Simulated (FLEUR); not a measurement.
PdRh:

```
Pd Rh
1.0
     1.37921    0.79629    4.49525
    -1.37921    0.79629    4.49525
     0.00000   -1.59258    4.49525
Pd Rh
1 1
Direct
  0.00000 0.00000 0.00000
  0.50000 0.50000 0.50000
```

The cell comes from a database or a generator and needn't be the stable form of this composition.

Program: FLEUR MaX-R8.1 (later development tree). Alike in all runs: level PBEsol; potentials or basis all-electron, FLAPW; cell as given; smearing fermi-dirac 0.05 eV. Hardware: 1 thread of Arm Neoverse V2 (shared host).

Q: Order these runs on this cell by their wall time, lowest first.
A. task band structure; spin SOC, no magnetisation; k mesh 8 × 8 × 8; gmax 12.7 1/bohr; muffin-tin radii Pd 2.41, Rh 2.41 bohr; kmax 4.1 1/bohr
B. task single point; spin off; k mesh 11 × 11 × 11; gmax 13 1/bohr; muffin-tin radii Pd 2.34, Rh 2.34 bohr; kmax 4.19 1/bohr
C. task band structure; spin off; k mesh 11 × 11 × 11; gmax 12.7 1/bohr; muffin-tin radii Pd 2.41, Rh 2.41 bohr; kmax 4.1 1/bohr

A: C (140 s), B (350 s), A (1900 s).
